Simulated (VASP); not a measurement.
Si:

```
Si
1.0
     2.62054    0.00000    0.00000
    -1.31027    2.26946    0.00000
     0.00000    0.00000    2.46635
Si
1
Direct
  0.00000 0.00000 0.00000
```

This isn't the form of Si at room conditions, which is diamond.

- Program: VASP 6.6.1
- Task: relaxation of cell and atoms
- Functional: AM05
- Potentials or basis: VASP PAW PBE potentials, release 64 (Si)
- Cutoff: 600 eV
- k mesh: 12 × 12 × 11
- Occupations: fermi-dirac, width 0.05 eV
- Spin: no spin polarisation

At the start: pressure -0.8 GPa; volume 14.67 Å³/atom.

Question: Where does the relaxation end?

Answer: Over 3 steps the energy falls by 2.3 meV/atom and the volume is 14.56 Å³/atom (-0.7 %); space group P6/mmm (No. 191, to 0.05 Å).

The path:
```csv
step,energy change (eV),largest force (eV/Å),pressure (GPa),volume (Å³)
1,0.0000,0.0000,-0.83,14.67
2,-0.0016,0.0000,0.34,14.50
3,-0.0023,0.0000,-0.09,14.56
```

Final structure:
```
Si
1.0
     2.60227    0.00000    0.00000
    -1.30114    2.25363    0.00000
     0.00000    0.00000    2.48291
Si
1
Cartesian
  -1.3011 2.2536 0.0000
```

Caveat: the PAW data sets were made with another functional, which shifts forces and pressure a little.

Cost: the AM05 cell relaxation behind this took 15 s of wall time on one MPI rank of AMD EPYC 9R45 (Zen 5). Command: `mpirun -np 1 vasp_std > vasp.out`. The host was shared with other jobs, which can slow a run.
